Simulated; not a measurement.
**A single-point run on Nb5SiSn2**

Aim: for Nb5SiSn2, a crystal from a database, its volume scaled a little, find whether it is a metal or has a gap, how the charge is shared and how far the cell is from equilibrium. The atoms and the cell stay fixed.

Computed, not measured: unnamed code, DFT, PBE, no spin polarisation, plane waves, PAW.

### Step 1. Geometry

The structure is tetragonal, space group I4/mcm (No. 140). Conventional cell: a = 10.541 Å, b = 10.541 Å, c = 5.138 Å, α = 90.00°, β = 90.00°, γ = 90.00°. Around Sn (site symmetry m2m) lie 10 Nb at 2.80 to 3.04 Å. Nb (site symmetry m) is surrounded by 2 Si at 2.69 Å and 4 Sn at 2.80 to 3.04 Å and 2 Nb at 2.97 Å. Around Nb (site symmetry -42m) lie 2 Nb at 2.57 Å and 4 Sn at 2.82 Å. Around Si (site symmetry 422) lie 2 Si at 2.57 Å and 8 Nb at 2.69 Å.

As a file:

```xyz
16
Lattice="0.0000 0.0000 5.1379 5.2704 -5.2704 2.5690 5.2704 5.2704 -2.5690" Properties=species:S:1:pos:R:3 pbc="T T T"
Sn    7.0445    1.7740    2.5690
Sn    3.4964    1.7740    0.0000
Sn    3.4964   -1.7740    2.5690
Sn    7.0445   -1.7740    5.1379
Nb    6.0123   -3.0204    2.5690
Nb    8.2908    0.7419    0.0000
Nb    4.5286    3.0204    2.5690
Nb    2.2501   -0.7419    5.1379
Nb    6.0123    3.0204    0.0000
Nb    8.2908   -0.7419    2.5690
Nb    4.5286   -3.0204    5.1379
Nb    2.2501    0.7419    2.5690
Nb    5.2704    0.0000    3.8534
Nb    5.2704    0.0000    1.2845
Si    0.0000    0.0000    1.2845
Si    0.0000    0.0000    3.8534
```

It is a restart: the density comes from an earlier run on this cell.

### Step 2. The run

input.yaml

```yaml
crystal:
  lattice:
    - [0.0, 0.0, 5.13793]
    - [5.270428, -5.270428, 2.568965]
    - [5.270428, 5.270428, -2.568965]
  atoms:
    - { symbol: Sn, position: [0.6683, 0.5, 0.8366] }
    - { symbol: Sn, position: [0.1683, 0.1634, 0.5] }
    - { symbol: Sn, position: [0.3317, 0.5, 0.1634] }
    - { symbol: Sn, position: [0.8317, 0.8366, 0.5] }
    - { symbol: Nb, position: [0.21346, 0.85692, 0.28384] }
    - { symbol: Nb, position: [0.07038, 0.71616, 0.85692] }
    - { symbol: Nb, position: [0.78654, 0.14308, 0.71616] }
    - { symbol: Nb, position: [0.92962, 0.28384, 0.14308] }
    - { symbol: Nb, position: [0.28654, 0.28384, 0.85692] }
    - { symbol: Nb, position: [0.42962, 0.85692, 0.71616] }
    - { symbol: Nb, position: [0.71346, 0.71616, 0.14308] }
    - { symbol: Nb, position: [0.57038, 0.14308, 0.28384] }
    - { symbol: Nb, position: [0.75, 0.5, 0.5] }
    - { symbol: Nb, position: [0.25, 0.5, 0.5] }
    - { symbol: Si, position: [0.25, 0.0, 0.0] }
    - { symbol: Si, position: [0.75, 0.0, 0.0] }
  symmetry: { tolerance: 0.0003 }
kpoints:
  mp_grid: { grid: [7, 7, 7], shift: [0, 0, 0] }
magnetization:
  spin_polarized: false
scf:
  occupations: { method: fermi_dirac }
  lower_state_search: "off"
  max_iter: 200
hamiltonian:
  pseudopotentials: { kind: paw }
  xc: pbe
basis:
  ecutwfc: 420
  fft_grid_basis: typed
output:
  forces: true
  stress: true
  eigenvalues: true
  bader: true
  populations: true
  elf: true
  write_potential: true
  volumetric_format: npy
  dos:
    e_range: [-12, 8]
    de: 0.05
    projected: { site_lists: { Nb: [Nb], Si: [Si], Sn: [Sn] } }
  write_density: true
checkpoint:
  read: saved_state
```

Command:

```sh
dft run input.yaml --threads 1 --pin off --max-ram 2560MiB --backend cpu --events-out ev --progress --plain --runs-dir out
```

Log:

```text
Warning: checkpoint.read: basis.xc_grid differs: saved 1, current 2 (points along each axis for each point of the dense box; where the key is left out runs that use forces, runs that use the stress, dielectric runs by a finite field, finite-displacement phonons, runs of phonons.displacement_patterns under a GGA or a meta-GGA, phonons by method: dfpt, dielectric runs by the response, runs on support functions, runs on PAW files under a meta-GGA or a hybrid on one, runs at kind: all_electron or under a hybrid on a GGA, runs under a text's formulas of a gradient, and runs on PAW files that evaluate rPW86 or Becke's exchange or LYP's correlation can take a finer level, which can go by the root key accuracy; a number is taken as typed: the saved number, typed, holds this deck to the state's level, where the deck is accepted there); the SCF iterates at this deck's level from the saved density; a trajectory continued from that state goes on on another energy surface; basis.xc_grid: 1, typed and accepted, keeps it on the saved one
Warning: RAYON_NUM_THREADS=1 ignored (pool sized by the plan → 1); use --threads N
Engine: dft, aarch64-unknown-linux-gnu
Pseudopotentials: kind: paw
Pseudopotential: Sn, paw, valence charge 14, recommended cutoff 420 eV (normal), Sn.paw
Pseudopotential: Nb, paw, valence charge 13, recommended cutoff 420 eV (normal), Nb.paw
Pseudopotential: Si, paw, valence charge 4, recommended cutoff 420 eV (normal), Si.paw
Functional definition: PBE
  parameter kappa = 0.804
  parameter beta = 0.06672455060314922
  exchange = pbe_x(kappa = kappa, mu = beta*pi^2/3)
  correlation = pbe_c(beta = beta)
Crystal: 16 atoms, lattice volume = 285.437 Å³
Basis set: ecut = 420 eV, 5617 PW (Γ), exchange–correlation on 72×108×108 points (8 copies of the dense FFT grid, shifted against one another)
Bands: 117, of which v1, the nominal top of the filled ones, is band 97 counted from 1 (96 counted from 0)
Symmetry: 16 space group operations
Space group: I4/mcm (ITA 140), of the structure as read, at distance tolerance 2.0e-3 Å
k-points: 40 of 343
Non-local potential: Sn, projectors of the file, l = 0: 2, l = 1: 2, l = 2: 2, l = 3: 2
Non-local potential: Nb, projectors of the file, l = 0: 3, l = 1: 2, l = 2: 2, l = 3: 1
Non-local potential: Si, projectors of the file, l = 0: 2, l = 1: 2, l = 2: 2
PAW form: soft (Blöchl's): semilocal exchange-correlation on the pseudo side does not see the compensation charge
PAW one-centre angular grid: Sn, 590 points (default); XC on 64 Gauss nodes
PAW one-centre angular grid: Nb, 590 points (default); XC on 64 Gauss nodes
PAW one-centre angular grid: Si, 110 points (default); XC on 64 Gauss nodes
Initial density: read from a saved state, or passed on in memory by an earlier SCF of this step, an earlier step, the calling program or the single point that the run made first
Initial wavefunctions: pseudopotential atomic-orbital guess
Functional: x = pbe(κ = 0.804, μ = 0.2195149727645171), c = pbe(β = 0.06672455060314922)
iter 1 solved again at ethr=8.84e-6 eV; its pass at ethr=3.10e-3 eV (dr2=1.72e-2 eV) is discarded
SCF iter   1: F=—  HF=-70896.770343 eV  |F-HF|=—  |Δ(HF+E_count)|=         —  Δρ=1.42e-3  dr2=1.81e-2  ethr=8.84e-6  ⟨swp⟩=2.2  Hψ=23811  notcnv=0
preconditioner: auto → Kerker (q_TF=auto, 2.558 Å⁻¹)  [metal: Δε(μ)=0.007 eV  Ē_g=11.237 eV  σ=0.100 eV  W_gap=0.02  n_scr=78 (ndim 8)  ℏωp=23.5 eV  f_vac=0.000  D(μ)=9.04/eV (n_scr^D=56)]
SCF iter   2: F=—  HF=-70896.769172 eV  |F-HF|=—  |Δ(HF+E_count)|=   1.17e-3  Δρ=7.64e-4  dr2=5.16e-3  ethr=8.84e-6  ⟨swp⟩=1.0  Hψ=4680  notcnv=0
SCF iter   3: F=—  HF=-70896.768640 eV  |F-HF|=—  |Δ(HF+E_count)|=   5.32e-4  Δρ=9.00e-5  dr2=2.31e-5  ethr=2.66e-6  ⟨swp⟩=2.0  Hψ=5230  notcnv=0
SCF iter   4: F=—  HF=-70896.768266 eV  |F-HF|=—  |Δ(HF+E_count)|=   3.74e-4  Δρ=1.69e-5  dr2=7.82e-7  ethr=1.19e-8  ⟨swp⟩=2.9  Hψ=8798  notcnv=0
iter 5 did not close the SCF: its close was put off for the readings that it lacked (scf_convergence_deferred on its scf_iter line)
SCF iter   5: F=-70896.768266 eV  HF=-70896.768266 eV  |F-HF|=5.79e-8  |Δ(HF+E_count)|=   1.26e-7  Δρ=5.06e-6  dr2=8.05e-8  ethr=4.03e-10  ⟨swp⟩=2.0  Hψ=7906  notcnv=0
SCF iter   6: F=-70896.768266 eV  HF=-70896.768266 eV  |F-HF|=3.29e-9  |Δ(HF+E_count)|=   2.94e-8  Δρ=1.25e-6  dr2=5.06e-9  ethr=4.15e-11  ⟨swp⟩=7.4  Hψ=27325  notcnv=0
SCF 1 converged in 6 iterations: F = -70896.768266 eV  dr2 = 5.06e-9
SCF converged after 6 iterations
Free energy (F): -70896.768266 eV
Harris-Foulkes:  -70896.768266 eV  (|F-HF|=3.29e-9)
Internal energy: -70896.468202 eV  (E = F + TS)
E sigma→0 (E₀):  -70896.618234 eV
Entropy (-TS):   -0.300063 eV (-18.754 meV/atom)
Fermi energy:    16.981902 eV
--- Per-component energies (eV) ---
  E_band       = -757.960033
  E_kinetic    = 4793.360315
  E_local      = -10129.291332  (includes V_loc(G=0)·N_el)
  E_nonlocal   = 1122.600762
  E_hartree    = 4298.069036
  E_xc         = -3403.477207
  E_vxc        = -2619.340270  (∫ρ·V_xc dr)
  E_paw        = -48318.346214  (= ΣΔE_a)
  E_vpaw       = -2521.430345  (= ΣTr[D̂ρ^β])
  E_aug_tail   = 0.000082  (compensation charges beyond the density's cutoff)
  E_ewald      = -19259.383644
  E_smearing   = -0.300063  (= −TS)
  E_closure    = -0.000000  (closes the sum)
  Σ components = -70896.768266   (vs F -70896.768266, Δ=0.00e0)
--- Forces (eV/Å), atoms counted from 1 ---
  atom   1  Sn     0.10115805     0.10115805     0.00000000
  atom   2  Sn    -0.10115805     0.10115805     0.00000000
  atom   3  Sn    -0.10115805    -0.10115805     0.00000000
  atom   4  Sn     0.10115805    -0.10115805     0.00000000
  atom   5  Nb    -0.00168963    -0.21089323    -0.00000000
  atom   6  Nb     0.21089323    -0.00168963     0.00000000
  atom   7  Nb     0.00168963     0.21089323    -0.00000000
  atom   8  Nb    -0.21089323     0.00168963     0.00000000
  atom   9  Nb    -0.00168963     0.21089323     0.00000000
  atom  10  Nb     0.21089323     0.00168963     0.00000000
  atom  11  Nb     0.00168963    -0.21089323     0.00000000
  atom  12  Nb    -0.21089323    -0.00168963    -0.00000000
  atom  13  Nb     0.00000000     0.00000000     0.00000000
  atom  14  Nb     0.00000000     0.00000000     0.00000000
  atom  15  Si    -0.00000000     0.00000000     0.00000000
  atom  16  Si    -0.00000000     0.00000000     0.00000000
  max |Σ_I F_I| component: 3.25e-17 eV/Å
--- Stress (GPa, compression-positive) ---
        4.681872       0.000000       0.000000
        0.000000       4.681872       0.000000
        0.000000       0.000000       3.088964
  P = ⅓ Tr σ = 4.1509 GPa (41.509 kbar)
--- Band table (eV; the first three rows and the last of 40) ---
  k-point 0: bands = ["-37.9716", "-37.9457", "-37.9457", "-37.9231", "-37.8835", "-37.8801", "-37.8767", "-37.8767", "-37.8701", "-37.5554", "-14.9401", "-14.2781", "-14.2354", "-14.2267", "-14.2267", "-14.2124", "-14.2124", "-14.1530", "-14.1422", "-14.1315", "-14.1315", "-14.1276", "-14.1164", "-14.0216", "-14.0216", "-13.9944", "-13.9755", "-13.9634", "-13.9634", "-13.9199", "-13.8963", "-13.8899", "-13.8899", "-13.7722", "-13.7240", "-13.7240", "-13.7145", "-13.7145", "-13.6823", "-12.7718", "-4.1447", "-4.1447", "-4.1425", "-4.1425", "-4.1389", "-4.1349", "-4.1332", "-4.1310", "-4.1310", "-4.1202", "-4.1063", "-4.1009", "-4.0987", "-4.0980", "-4.0923", "-4.0923", "-4.0864", "-4.0864", "-4.0785", "-4.0712", "6.2762", "7.7495", "8.5747", "9.2629", "9.2629", "10.6656", "11.5536", "11.7973", "11.7973", "12.2215", "13.3626", "13.3890", "13.3890", "13.4289", "13.7122", "13.7478", "13.9388", "13.9388", "14.0247", "14.0247", "14.2068", "14.2068", "14.4903", "14.7359", "14.9490", "14.9562", "14.9562", "15.0611", "15.6101", "15.7322", "16.0200", "16.0235", "16.0235", "16.1120", "16.2053", "16.8435", "16.8435", "17.6219", "17.6219", "17.7062", "17.8733", "18.2350", "18.3098", "18.3113", "18.3113", "18.6664", "18.7509", "18.7718", "18.7718", "19.0116", "19.2645", "19.2645", "19.3564", "20.0260", "20.0702", "20.0702", "20.1389"]
  k-point 1: bands = ["-37.9705", "-37.9472", "-37.9450", "-37.9241", "-37.8833", "-37.8801", "-37.8766", "-37.8765", "-37.8700", "-37.5554", "-14.9401", "-14.2811", "-14.2433", "-14.2265", "-14.2231", "-14.2066", "-14.1981", "-14.1569", "-14.1493", "-14.1424", "-14.1295", "-14.1190", "-14.1123", "-14.0291", "-14.0221", "-14.0056", "-13.9810", "-13.9525", "-13.9460", "-13.9264", "-13.8976", "-13.8967", "-13.8841", "-13.7746", "-13.7242", "-13.7226", "-13.7172", "-13.7140", "-13.6795", "-12.7718", "-4.1465", "-4.1456", "-4.1445", "-4.1425", "-4.1386", "-4.1354", "-4.1313", "-4.1291", "-4.1282", "-4.1200", "-4.1072", "-4.1018", "-4.1007", "-4.0981", "-4.0936", "-4.0918", "-4.0865", "-4.0865", "-4.0767", "-4.0698", "6.3192", "7.7391", "8.4831", "9.2567", "9.2695", "10.6582", "11.5021", "11.7935", "11.9159", "12.2448", "13.2560", "13.3967", "13.4144", "13.4390", "13.5614", "13.8190", "13.9171", "13.9520", "14.0292", "14.1484", "14.1934", "14.2276", "14.4982", "14.6571", "14.9338", "15.0080", "15.1031", "15.1288", "15.6271", "15.7658", "15.9762", "16.0169", "16.0830", "16.1933", "16.2298", "16.7241", "16.8851", "17.4375", "17.5218", "17.7859", "17.8002", "18.2017", "18.2440", "18.3521", "18.3750", "18.5543", "18.5948", "18.8405", "18.8681", "19.0509", "19.1503", "19.1830", "19.5298", "19.9086", "19.9862", "20.0008", "20.0311"]
  k-point 2: bands = ["-37.9676", "-37.9509", "-37.9430", "-37.9269", "-37.8830", "-37.8797", "-37.8765", "-37.8761", "-37.8697", "-37.5554", "-14.9400", "-14.2868", "-14.2474", "-14.2259", "-14.2160", "-14.1938", "-14.1805", "-14.1684", "-14.1610", "-14.1427", "-14.1352", "-14.1102", "-14.1063", "-14.0464", "-14.0294", "-14.0055", "-13.9833", "-13.9389", "-13.9341", "-13.9263", "-13.9157", "-13.8965", "-13.8776", "-13.7795", "-13.7254", "-13.7213", "-13.7204", "-13.7126", "-13.6743", "-12.7718", "-4.1518", "-4.1489", "-4.1444", "-4.1424", "-4.1386", "-4.1336", "-4.1286", "-4.1240", "-4.1237", "-4.1195", "-4.1096", "-4.1083", "-4.1002", "-4.0983", "-4.0969", "-4.0918", "-4.0869", "-4.0865", "-4.0751", "-4.0650", "6.4299", "7.6914", "8.3083", "9.2308", "9.2841", "10.6417", "11.4418", "11.7204", "12.2105", "12.3127", "13.0890", "13.3159", "13.4116", "13.4723", "13.5667", "13.7051", "13.8316", "13.9647", "14.0423", "14.1636", "14.3157", "14.4309", "14.5341", "14.5474", "14.9644", "15.1322", "15.1772", "15.3875", "15.6656", "15.8165", "15.9237", "16.0743", "16.1988", "16.2799", "16.3419", "16.4593", "16.9873", "17.3087", "17.3434", "17.5840", "17.6630", "18.0511", "18.2314", "18.2476", "18.2605", "18.5075", "18.6228", "18.8002", "18.9429", "18.9987", "19.0044", "19.2831", "19.7197", "19.8118", "19.8144", "19.8591", "19.9079"]
  k-point 39: bands = ["-37.9227", "-37.9227", "-37.9227", "-37.9170", "-37.9163", "-37.9001", "-37.9001", "-37.8910", "-37.7574", "-37.6851", "-14.2936", "-14.2546", "-14.2544", "-14.2544", "-14.2381", "-14.2114", "-14.2114", "-14.1595", "-14.1016", "-14.1016", "-14.0926", "-14.0574", "-14.0382", "-14.0288", "-13.9676", "-13.9676", "-13.9356", "-13.9085", "-13.8970", "-13.8970", "-13.8592", "-13.8592", "-13.8164", "-13.8157", "-13.8128", "-13.8072", "-13.8072", "-13.7920", "-13.7920", "-13.6596", "-4.1494", "-4.1451", "-4.1408", "-4.1408", "-4.1405", "-4.1270", "-4.1266", "-4.1266", "-4.1253", "-4.1129", "-4.1129", "-4.1096", "-4.1023", "-4.0997", "-4.0997", "-4.0980", "-4.0972", "-4.0889", "-4.0768", "-4.0768", "7.6030", "8.0749", "8.5282", "8.6244", "8.6244", "9.0643", "11.7759", "12.0292", "12.0292", "12.8298", "13.0532", "13.0532", "13.4323", "13.7206", "13.9702", "13.9702", "14.2876", "14.4569", "14.4691", "14.4691", "14.6509", "14.8383", "14.8383", "14.8848", "15.1650", "15.2714", "15.3902", "15.3902", "15.4830", "15.5848", "15.5848", "15.7151", "16.0121", "16.3198", "16.3198", "16.7020", "16.7498", "17.2652", "17.5582", "17.5582", "17.9211", "17.9483", "17.9483", "18.0649", "18.1406", "18.2635", "18.4674", "18.6462", "18.6462", "18.6633", "18.7930", "19.1512", "19.1512", "19.1764", "19.4400", "19.6100", "19.6100"]
--- Löwdin populations: 16 sites ---
  site symbol       q [e]
     0     Sn     14.0136
     1     Sn     14.0136
     2     Sn     14.0136
     3     Sn     14.0136
     4     Nb     12.9073
     5     Nb     12.9073
     6     Nb     12.9073
     7     Nb     12.9073
     8     Nb     12.9073
     9     Nb     12.9073
    10     Nb     12.9073
    11     Nb     12.9073
    12     Nb     12.9289
    13     Nb     12.9289
    14     Si      3.9963
    15     Si      3.9963
  spilling = 0.004312 (of n_electrons = 194.000000)
--- Bader charges: 16 sites ---
  site symbol  charge [e]  shift [e]
     0     Sn     -0.8640     0.0001
     1     Sn     -0.8640     0.0001
     2     Sn     -0.8640     0.0001
     3     Sn     -0.8640     0.0001
     4     Nb      0.5862     0.0002
     5     Nb      0.5862     0.0002
     6     Nb      0.5861     0.0002
     7     Nb      0.5861     0.0002
     8     Nb      0.5862     0.0002
     9     Nb      0.5861     0.0002
    10     Nb      0.5861     0.0002
    11     Nb      0.5862     0.0002
    12     Nb      0.3743     0.0000
    13     Nb      0.3743     0.0000
    14     Si     -0.9909     0.0005
    15     Si     -0.9909     0.0005
  estimated error of the sums over rays = 7.1e-4 e
```

Wall time 3.5 min (1 thread of Arm Neoverse V2, shared host); peak memory 1.1 GiB.

### Step 3. Forces and stress

The largest forces, with each atom's nearest neighbour:

```csv
atom,force (eV/Å),nearest,distance (Å),direction
Nb6,0.211,Si15,2.69,(others are as near)
Nb7,0.211,Si15,2.69,(others are as near)
Nb8,0.211,Si15,2.69,(others are as near)
Nb10,0.211,Si15,2.69,(others are as near)
Nb11,0.211,Si15,2.69,(others are as near)
Nb5,0.211,Si15,2.69,(others are as near)
Nb9,0.211,Si15,2.69,(others are as near)
Nb12,0.211,Si15,2.69,(others are as near)
```

Diagonalising the stress gives 3.09, 4.68, 4.68 GPa, so P = 4.15 GPa (positive in compression).

### Step 4. Density of states

Counts of states in windows (eV from the Fermi level; tetrahedra), total and projected:

```csv
from,to,total,Nb s,Nb d,Si p,Sn s,Sn p
-4.5,-4.0,2.30,0.31,0.96,0.26,0.04,0.64
-4.0,-3.5,4.62,0.35,2.25,0.53,0.04,1.31
-3.5,-3.0,7.53,0.40,4.08,1.09,0.05,1.70
-3.0,-2.5,8.02,0.22,4.88,0.80,0.06,1.87
-2.5,-2.0,6.70,0.16,4.79,0.33,0.05,1.19
-2.0,-1.5,7.53,0.19,6.08,0.23,0.05,0.73
-1.5,-1.0,8.18,0.16,7.08,0.14,0.05,0.49
-1.0,-0.5,5.51,0.11,4.75,0.08,0.04,0.35
-0.5,0.0,4.84,0.11,4.14,0.09,0.03,0.29
0.0,0.5,4.91,0.12,4.17,0.11,0.02,0.28
0.5,1.0,5.57,0.10,4.95,0.11,0.02,0.18
1.0,1.5,7.92,0.13,7.15,0.12,0.03,0.22
1.5,2.0,7.75,0.11,7.00,0.12,0.03,0.24
```

The bands computed are complete only to about 2.6 eV above the Fermi level.

### Step 5. How the electrons are shared

By element, from the tables in the log (a charge is positive for electrons lost): Löwdin charges also hold the electrons that the projection spills.

```csv
element,atoms,Bader charge (e),Bader volume (Å³),Löwdin charge (e)
Sn,4,-0.86,21.6,-0.01
Nb,10,+0.37 to +0.59,16.6 to 16.9,+0.07 to +0.09
Si,2,-0.99,16.3,0.00
```

Löwdin charges rest on a small set of atomic orbitals that misses 0.4 % of the electrons, so they need not add up to the cell's charge and can differ from Bader's even in sign.

### Step 6. Maps of the fields

Maps in the plane spanned by a and c at height 0.500 along b (axes of the input's cell), one cell: a runs left to right (16 points from zero), c bottom to top (24 points), 109° apart. Inside the augmentation spheres the fields are the smooth ones.

Valence density. Ten steps from '0' (0.15 e/Å³) to '9' (15.80 e/Å³), finer at the low end (step k begins (100^(k/10) - 1)/99 of the way up):
```
0001100001233210
0000000012566420
0000000025898520
0000000137998420
0000000147886310
0000000135653100
0000000122321000
0000011111111100
0001233111113321
1124665311246653
2257776422577764
2367776323677763
2467775224677752
1356642113566421
0123311111332100
0001111111110000
0000123221000000
0001356531000000
0013688741000000
0024899731000000
0025898520000000
0024665210000000
0012332100001100
0001110000011100
```

ELF. Ten even steps from '0' (0.00) to '9' (0.78):
```
3467764344444444
4456654433211334
4455544432000234
5455455431000335
5555555431001346
6666666432223466
5665444444444444
3553212345542112
2422353235323532
3337998334369984
4479789644797896
4596169545961695
4698797446987974
3489963433899733
2235323532353224
3211245543212355
5444444444444566
6664322234666666
5643100134555555
5533000134554554
4432000234445554
4433112334456654
3444444443467764
3455555434555554
```

Atoms within 0.2 Å of the plane, in fractions of a and c: Sn at (0.67, 0.84), Sn at (0.33, 0.16), Nb at (0.75, 0.50), Nb at (0.25, 0.50).

Along short contacts, where the density is least:

```csv
contact,length (Å),minimum at (fraction),density (e/Å³),ELF
Nb13–Nb14,2.569,0.50,0.523,0.34
Si15–Si16,2.569,none clear,–,–
Nb5–Si15,2.695,none clear,–,–
Sn1–Nb8,2.795,0.53,0.312,0.27
```

```
fraction  Nb13–Nb14  Si15–Si16  Nb5–Si15  Sn1–Nb8
     0.2       4.36      0.274      4.04     4.02
     0.3       2.02      0.397      1.49     1.05
     0.4       0.76      0.382     0.459    0.434
     0.5      0.523      0.359     0.317    0.314
     0.6       0.76      0.382     0.363    0.406
     0.7       2.02      0.397     0.419     1.28
     0.8       4.36      0.274     0.311      3.8
```

(Smooth valence density in e/Å³ at fractions of each contact.)

### Step 7. Summary of results

| quantity | value |
| --- | --- |
| largest force | 0.211 eV/Å on Nb |
| pressure | 4.2 GPa |
| formation energy (elements from separate runs) | -0.33 eV/atom |
| character | metal |
| density of states, mean within 0.25 eV of the Fermi level | 8.7 per eV per cell |
| Bader charges | Sn -0.86, Nb +0.37 to +0.59, Si -0.99 e |

**Reading.** Bands cross the Fermi level: a metal; within 0.25 eV of the Fermi level the density of states averages 8.7 per eV per cell, mostly Nb d (85 %). The pressure of 4.2 GPa says the cell is too small, and unequal principal stresses would change its shape. By Bader's partition Nb gives up most (+0.54 e) and Si takes most (-0.99 e). Set against separate runs on the elements (alpha-Sn (diamond), Nb bcc, Si diamond), it forms at -0.33 eV per atom, which says nothing yet of rival compounds.
